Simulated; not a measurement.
**InSb: random displacements**

Theory: DFT LDA, scalar-relativistic, plane waves, PAW. Cutoff 350 eV, Γ-centred 4×4×4 k-points, Gaussian smearing of 0.15 eV. The mesh is coarse. The cutoff lies under the one recommended for these potentials. No spin polarisation. Energies are free energies at this smearing, counted from the undisturbed cell; pressure is positive in compression.

Reference structure (as given, not relaxed at this level):

```
CELL_PARAMETERS angstrom
6.47820 0.00000 0.00000
0.00000 -6.47820 0.00000
0.00000 0.00000 -6.47820
ATOMIC_POSITIONS crystal
In 0.00000 0.50000 0.50000
In 0.50000 0.00000 0.50000
In 0.50000 0.50000 0.00000
In 0.00000 0.00000 0.00000
Sb 0.75000 0.75000 0.75000
Sb 0.25000 0.25000 0.75000
Sb 0.25000 0.75000 0.25000
Sb 0.75000 0.25000 0.25000
```

The atoms are displaced (Å, in the unstrained cell):

```tsv
atom	ux	uy	uz
In1	-0.132	0.194	0.382
In2	0.221	0.367	-0.246
In3	-0.129	-0.002	-0.436
In4	0.235	-0.398	0.088
Sb5	-0.321	-0.143	0.351
Sb6	-0.237	-0.356	-0.313
Sb7	0.198	0.149	0.262
Sb8	0.166	0.189	-0.089
```

Strain (Voigt, engineering shear): (0.0541, -0.0548, 0.0364, 0.0717, -0.0069, 0.0619).

**Question.** What are the energy change, the stress and the forces?

**Answer.** ΔE = 1855.8 meV/atom; stress (xx, yy, zz, yz, xz, xy; compression positive) (18.31, 20.32, 14.41, -10.88, -6.67, 8.12) GPa.
| atom | Fx (eV/Å) | Fy | Fz |
| --- | --- | --- | --- |
| In1 | 2.73 | -3.21 | -2.89 |
| In2 | -20.57 | -17.79 | 17.82 |
| In3 | 5.34 | 4.62 | 3.96 |
| In4 | -5.35 | 7.06 | -5.11 |
| Sb5 | 20.65 | 18.47 | -18.71 |
| Sb6 | 5.47 | -5.98 | 6.60 |
| Sb7 | -5.08 | -5.63 | -4.20 |
| Sb8 | -3.18 | 2.46 | 2.52 |

Cost: 1 run of about 0.38 core-minutes, on AMD EPYC 9R14 (Zen 4) (shared hosts).